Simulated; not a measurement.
# AgAu (P-6m2): notebook

One crystal, AgAu, is run at these levels: LDA; tasks: single point, equation of state.

Program: an electronic-structure code. These are calculated values, not measurements. Logs are shortened: lines on timing, memory, paths and dates and some standing lists are left out, and cuts for length are marked.

## 1. Starting point

It takes space group P-6m2 (No. 187, hexagonal). The conventional cell has a = 2.935 Å, b = 2.935 Å, c = 4.697 Å, α = 90.00°, β = 90.00°, γ = 120.00°. Around Au (site symmetry -6m2) lie 6 Ag at 2.90 Å and 6 Au at 2.94 Å. Around Ag (site symmetry -6m2) lie 6 Au at 2.90 Å and 6 Ag at 2.94 Å.

The cell comes from a database or a generator and needn't be the stable form of this composition.

## 2. Single point, LDA, 16.47 Å³/atom (volume scaled by 0.94)

File input.yaml:

```yaml
crystal:
  lattice:
    - [2.8752484235, 0.0, 0.0]
    - [-1.4376242118, 2.490038177, 0.0]
    - [0.0, 0.0, 4.6010229409]
  atoms:
    - { symbol: Au, position: [0.6666666667, 0.3333333333, 0.0] }
    - { symbol: Ag, position: [0.0, 0.0, 0.5] }
hamiltonian:
  xc: lda
  pseudopotentials: { kind: paw }
kpoints:
  mp_grid: { grid: [10, 10, 6] }
scf:
  occupations: { method: fermi_dirac, width: 0.05 }
output:
  forces: true
  stress: true
  eigenvalues: true
```

Potentials or basis: built-in PAW.

Started as:

```bash
> dft run input.yaml --threads 2 --pin off --max-ram 5632MiB --backend cpu --events-out ev --progress --plain --runs-dir out
```

Standard output:

```text
Warning: RAYON_NUM_THREADS=2 ignored (pool sized by the plan → 2); use --threads N
Engine: dft, x86_64-unknown-linux-gnu
Pseudopotentials: kind: paw
Pseudopotential: Au, paw, valence charge 19, recommended cutoff 420 eV (normal), Au.paw
Pseudopotential: Ag, paw, valence charge 19, recommended cutoff 420 eV (normal), Ag.paw
Functional definition: SPW92
  exchange = slater_x
  correlation = pw_c
Crystal: 2 atoms, lattice volume = 32.941 Å³
Basis set: ecut = 420 eV, 627 PW (Γ)
Bands: 23, of which v1, the nominal top of the filled ones, is band 19 counted from 1 (18 counted from 0)
Symmetry: 12 space group operations
Space group: P-6m2 (ITA 187), of the structure as read, at distance tolerance 3.2e-5 Å
k-points: 56 of 600 (time reversal used)
Non-local potential: Au, projectors of the file, l = 0: 3, l = 1: 2, l = 2: 2, l = 3: 1
Non-local potential: Ag, projectors of the file, l = 0: 3, l = 1: 2, l = 2: 2, l = 3: 1
PAW form: soft (Blöchl's): semilocal exchange-correlation on the pseudo side does not see the compensation charge
PAW frozen core: Au, regenerated for the run's functional, and the local potential with it (the file was generated under x = pbe(κ = 0.804, μ = 0.2195149727645171), c = pbe(β = 0.06672455060314922))
PAW frozen core: Ag, regenerated for the run's functional, and the local potential with it (the file was generated under x = pbe(κ = 0.804, μ = 0.2195149727645171), c = pbe(β = 0.06672455060314922))
PAW one-centre angular grid: Au, 590 points (default); XC on 64 Gauss nodes
PAW one-centre angular grid: Ag, 590 points (default); XC on 64 Gauss nodes
Initial density: superposition of atomic densities (neutral atoms: chi_scale 0, normalization atom), corrected by the library's trained network
Initial wavefunctions: pseudopotential atomic-orbital guess
Functional: x = slater, c = lda
SCF iter   1: F=—  HF=-20323.163221 eV  |F-HF|=—  |Δ(HF+E_count)|=         —  Δρ=1.20e-2  dr2=3.77e-2  ethr=1.77e-3  ⟨swp⟩=4.7  Hψ=4879  notcnv=0
preconditioner: auto → Kerker (q_TF=auto, 2.794 Å⁻¹)  [metal: Δε(μ)=0.026 eV  Ē_g=11.348 eV  σ=0.050 eV  W_gap=0.13  n_scr=10 (ndim 8)  ℏωp=30.3 eV  f_vac=0.000  D(μ)=0.90/eV (n_scr^D=2)]
SCF iter   2: F=—  HF=-20323.153833 eV  |F-HF|=—  |Δ(HF+E_count)|=   9.39e-3  Δρ=4.23e-3  dr2=3.24e-3  ethr=9.91e-5  ⟨swp⟩=2.4  Hψ=2463  notcnv=0  defer=6
SCF iter   3: F=—  HF=-20323.152898 eV  |F-HF|=—  |Δ(HF+E_count)|=   9.34e-4  Δρ=1.64e-3  dr2=3.97e-4  ethr=8.53e-6  ⟨swp⟩=2.4  Hψ=1712  notcnv=0  defer=6
SCF iter   4: F=—  HF=-20323.152802 eV  |F-HF|=—  |Δ(HF+E_count)|=   9.62e-5  Δρ=2.40e-4  dr2=3.52e-5  ethr=1.05e-6  ⟨swp⟩=2.6  Hψ=2302  notcnv=0  defer=6
SCF iter   5: F=—  HF=-20323.152812 eV  |F-HF|=—  |Δ(HF+E_count)|=   9.32e-6  Δρ=9.10e-5  dr2=7.47e-6  ethr=9.26e-8  ⟨swp⟩=1.1  Hψ=1290  notcnv=0  defer=6
SCF iter   6: F=—  HF=-20323.152809 eV  |F-HF|=—  |Δ(HF+E_count)|=   2.43e-6  Δρ=3.20e-5  dr2=3.97e-7  ethr=1.97e-8  ⟨swp⟩=2.2  Hψ=1876  notcnv=0  defer=6
SCF iter   7: F=-20323.152809 eV  HF=-20323.152809 eV  |F-HF|=1.11e-8  |Δ(HF+E_count)|=   1.16e-7  Δρ=6.29e-6  dr2=1.55e-8  ethr=2.63e-10  ⟨swp⟩=5.2  Hψ=5068  notcnv=0
SCF 1 converged in 7 iterations: F = -20323.152809 eV  dr2 = 1.55e-8
SCF converged after 7 iterations
Free energy (F): -20323.152809 eV
Harris-Foulkes:  -20323.152809 eV  (|F-HF|=1.11e-8)
Internal energy: -20323.145627 eV  (E = F + TS)
E sigma→0 (E₀):  -20323.149218 eV
Entropy (-TS):   -0.007182 eV (-3.591 meV/atom)
Fermi energy:    19.372919 eV
--- Per-component energies (eV) ---
  E_band       = -425.668232
  E_kinetic    = 1133.586650
  E_local      = -3804.565179  (includes V_loc(G=0)·N_el)
  E_nonlocal   = 167.571770
  E_hartree    = 1684.200572
  E_xc         = -411.161979
  E_vxc        = -510.625450  (∫ρ·V_xc dr)
  E_paw        = -13193.587082  (= ΣΔE_a)
  E_vpaw       = -780.030797  (= ΣTr[D̂ρ^β])
  E_aug_tail   = 0.001540  (compensation charges beyond the density's cutoff)
  E_ewald      = -5900.439443
  E_core_change = 1.247525  (= ΣΔE_core)
  E_smearing   = -0.007182  (= −TS)
  E_closure    = -0.000000  (closes the sum)
  Σ components = -20323.152809   (vs F -20323.152809, Δ=0.00e0)
--- Forces (eV/Å), atoms counted from 1 ---
  atom   1  Au     0.00000000     0.00000000     0.00000000
  atom   2  Ag    -0.00000000    -0.00000000     0.00000000
  max |Σ_I F_I| component: 6.65e-18 eV/Å
--- Stress (GPa, compression-positive) ---
       -2.264136       0.000000       0.000000
        0.000000      -2.264136       0.000000
        0.000000       0.000000       0.225606
  P = ⅓ Tr σ = -1.4342 GPa (-14.342 kbar)
--- Band table (eV; the first three rows and the last of 56) ---
  k-point 0: bands = ["-86.2121", "-72.3442", "-37.5590", "-37.4438", "-37.4438", "-35.8893", "-35.8247", "-35.8247", "10.0976", "12.5047", "14.6930", "14.6930", "14.7051", "15.0788", "15.0788", "15.3492", "15.3492", "16.9271", "16.9271", "18.7791", "23.2719", "34.2353", "36.6177"]
  k-point 1: bands = ["-86.2121", "-72.3443", "-37.5571", "-37.4437", "-37.4437", "-35.8916", "-35.8248", "-35.8248", "10.3143", "12.5622", "14.6152", "14.6152", "14.6378", "14.9687", "14.9687", "15.5727", "15.5727", "16.9085", "16.9085", "17.5443", "24.9210", "33.9733", "36.0187"]
  k-point 2: bands = ["-86.2121", "-72.3443", "-37.5534", "-37.4436", "-37.4436", "-35.8961", "-35.8249", "-35.8249", "10.8635", "12.6854", "14.5167", "14.5480", "14.5480", "14.7764", "14.7764", "15.7525", "15.9566", "15.9566", "16.8176", "16.8176", "27.9915", "33.4916", "34.8827"]
  k-point 55: bands = ["-86.2029", "-72.3306", "-37.5836", "-37.5502", "-37.5309", "-35.9288", "-35.9044", "-35.8772", "13.3361", "13.4143", "14.0593", "14.1115", "14.7150", "14.7508", "15.5186", "15.5795", "16.7317", "17.1025", "22.4468", "22.5861", "24.3813", "26.0153", "26.4466"]
```

Wall time 8.3 s (2 threads of Intel Xeon at 2.50GHz (Skylake/Cascade Lake), shared host); peak memory 0.35 GiB.

What came out:

| Quantity | Value |
| --- | --- |
| Free energy | -20323.1528 eV |
| Pressure | -1.4 GPa |
| Band gap on the k mesh | none (metal or under the smearing width) |

Caveat: the PAW data sets come from PBE, with cores solved anew for the run's functional, which leaves a small shift of forces and pressure.

## 3. Single point, LDA, 16.82 Å³/atom (volume scaled by 0.96)

Edit input.yaml of step 2 so:

```diff
@@ -2,5 +2,5 @@
   lattice:
-    - [2.8752484235, 0.0, 0.0]
-    - [-1.4376242118, 2.490038177, 0.0]
-    - [0.0, 0.0, 4.6010229409]
+    - [2.895497319, 0.0, 0.0]
+    - [-1.4477486595, 2.5075742349, 0.0]
+    - [0.0, 0.0, 4.6334255785]
   atoms:
```

Potentials or basis: built-in PAW.

Started as:

```bash
> dft run input.yaml --threads 2 --pin off --max-ram 5632MiB --backend cpu --events-out ev --progress --plain --runs-dir out
```

Run time: 7.3 s. Hardware: 2 threads of Intel Xeon at 2.50GHz (Skylake/Cascade Lake), shared host; peak memory 0.36 GiB.

It converged, with:

- Free energy: -20323.1397 eV
- Pressure: -4.5 GPa
- Band gap on the k mesh: none (metal or under the smearing width)

Caveat: the PAW data sets come from PBE, with cores solved anew for the run's functional, which leaves a small shift of forces and pressure.

## 4. Single point, LDA, 17.17 Å³/atom (volume scaled by 0.98)

Edit input.yaml of step 3 so:

```diff
@@ -2,5 +2,5 @@
   lattice:
-    - [2.895497319, 0.0, 0.0]
-    - [-1.4477486595, 2.5075742349, 0.0]
-    - [0.0, 0.0, 4.6334255785]
+    - [2.9154668971, 0.0, 0.0]
+    - [-1.4577334486, 2.5248683968, 0.0]
+    - [0.0, 0.0, 4.6653812475]
   atoms:
@@ -19 +19,5 @@
   eigenvalues: true
+  write_density: true
+  write_potential: true
+  elf: true
+  volumetric_format: npy
```

Started as:

```bash
> dft run input.yaml --threads 2 --pin off --max-ram 5632MiB --backend cpu --events-out ev --progress --plain --runs-dir out
```

It took 9.4 s on 2 threads of Intel Xeon at 2.50GHz (Skylake/Cascade Lake), shared host; peak memory 0.36 GiB.

The run converged. Its results:

```
Free energy            : -20323.1143 eV
Pressure               : -7.1 GPa
Band gap on the k mesh : none (metal or under the smearing width)
```

Caveat: the PAW data sets come from PBE, with cores solved anew for the run's functional, which leaves a small shift of forces and pressure.

## 5. Single point, LDA, 17.52 Å³/atom

File input.yaml:

```yaml
crystal:
  lattice:
    - [2.9351665953, 0.0, 0.0]
    - [-1.4675832977, 2.5419288359, 0.0]
    - [0.0, 0.0, 4.69690505]
  atoms:
    - { symbol: Au, position: [0.6666666667, 0.3333333333, 0.0] }
    - { symbol: Ag, position: [0.0, 0.0, 0.5] }
hamiltonian:
  xc: lda
  pseudopotentials: { kind: paw }
kpoints:
  mp_grid: { grid: [10, 10, 6] }
scf:
  occupations: { method: fermi_dirac, width: 0.05 }
output:
  forces: true
  stress: true
  eigenvalues: true
```

Started as:

```bash
> dft run input.yaml --threads 2 --pin off --max-ram 5632MiB --backend cpu --events-out ev --progress --plain --runs-dir out
```

Wall time 7.5 s (2 threads of Intel Xeon at 2.50GHz (Skylake/Cascade Lake), shared host); peak memory 0.36 GiB.

It converged, with:

```yaml
Free_energy: -20323.0783 eV
Pressure: -9.3 GPa
Band_gap_on_the_k_mesh: none (metal or under the smearing width)
```

Caveat: the PAW data sets come from PBE, with cores solved anew for the run's functional, which leaves a small shift of forces and pressure.

## 6. Single point, LDA, 17.87 Å³/atom (volume scaled by 1.02)

Edit input.yaml of step 5 so:

```diff
@@ -2,5 +2,5 @@
   lattice:
-    - [2.9351665953, 0.0, 0.0]
-    - [-1.4675832977, 2.5419288359, 0.0]
-    - [0.0, 0.0, 4.69690505]
+    - [2.9546053512, 0.0, 0.0]
+    - [-1.4773026756, 2.5587632923, 0.0]
+    - [0.0, 0.0, 4.728011288]
   atoms:
@@ -19 +19,5 @@
   eigenvalues: true
+  write_density: true
+  write_potential: true
+  elf: true
+  volumetric_format: npy
```

Potentials or basis: built-in PAW.

Started as:

```bash
> dft run input.yaml --threads 2 --pin off --max-ram 5632MiB --backend cpu --events-out ev --progress --plain --runs-dir out
```

It took 10 s on 2 threads of Intel Xeon at 2.50GHz (Skylake/Cascade Lake), shared host; peak memory 0.37 GiB.

The run converged. Its results:

* Free energy: -20323.0330 eV
* Pressure: -11.3 GPa
* Band gap on the k mesh: none (metal or under the smearing width)

Caveat: the PAW data sets come from PBE, with cores solved anew for the run's functional, which leaves a small shift of forces and pressure.

## 7. Single point, LDA, 18.22 Å³/atom (volume scaled by 1.04)

File input.yaml:

```yaml
crystal:
  lattice:
    - [2.9737916378, 0.0, 0.0]
    - [-1.486895819, 2.5753791039, 0.0]
    - [0.0, 0.0, 4.7587135203]
  atoms:
    - { symbol: Au, position: [0.6666666667, 0.3333333333, 0.0] }
    - { symbol: Ag, position: [0.0, 0.0, 0.5] }
hamiltonian:
  xc: lda
  pseudopotentials: { kind: paw }
kpoints:
  mp_grid: { grid: [10, 10, 6] }
scf:
  occupations: { method: fermi_dirac, width: 0.05 }
output:
  forces: true
  stress: true
  eigenvalues: true
```

Started as:

```bash
> dft run input.yaml --threads 2 --pin off --max-ram 5632MiB --backend cpu --events-out ev --progress --plain --runs-dir out
```

It took 6.9 s on 2 threads of Intel Xeon at 2.50GHz (Skylake/Cascade Lake), shared host; peak memory 0.36 GiB.

It converged, with:

```
Free energy            : -20322.9797 eV
Pressure               : -13.0 GPa
Band gap on the k mesh : none (metal or under the smearing width)
```

Caveat: the PAW data sets come from PBE, with cores solved anew for the run's functional, which leaves a small shift of forces and pressure.

## 8. Single point, LDA, 18.57 Å³/atom (volume scaled by 1.06)

Edit input.yaml of step 7 so:

```diff
@@ -2,5 +2,5 @@
   lattice:
-    - [2.9737916378, 0.0, 0.0]
-    - [-1.486895819, 2.5753791039, 0.0]
-    - [0.0, 0.0, 4.7587135203]
+    - [2.9927334965, 0.0, 0.0]
+    - [-1.4963667483, 2.5917832348, 0.0]
+    - [0.0, 0.0, 4.7890246147]
   atoms:
```

Started as:

```bash
> dft run input.yaml --threads 2 --pin off --max-ram 5632MiB --backend cpu --events-out ev --progress --plain --runs-dir out
```

It took 8.9 s on 2 threads of Intel Xeon at 2.50GHz (Skylake/Cascade Lake), shared host; peak memory 0.36 GiB.

Results (log left out):

| Property | Result |
| --- | --- |
| Free energy | -20322.9196 eV |
| Pressure | -14.5 GPa |
| Band gap on the k mesh | none (metal or under the smearing width) |

Caveat: the PAW data sets come from PBE, with cores solved anew for the run's functional, which leaves a small shift of forces and pressure.

## 9. Equation of state, LDA

Potentials or basis: built-in PAW.

No new run: the results of the series are fitted here.

What came out:

```
Equilibrium volume                        : 16.32 Å³/atom (rough: see the caveat)
Bulk modulus at fixed shape and positions : 160 GPa (rough)
```

Energy against volume, from the lowest point:
| volume (Å³/atom) | energy (meV/atom) |
| --- | --- |
| 16.470 | 0.00 |
| 16.821 | 6.54 |
| 17.171 | 19.24 |
| 17.522 | 37.26 |
| 17.872 | 59.90 |
| 18.223 | 86.54 |
| 18.573 | 116.63 |

Caveat: the minimum lies near or beyond the end of the volumes run; the cell was scaled at fixed shape and fractional positions, which overstates the stiffness of a crystal with free parameters, most of all of layers and chains. The run has no spin-orbit coupling, so splittings on Au are missing.
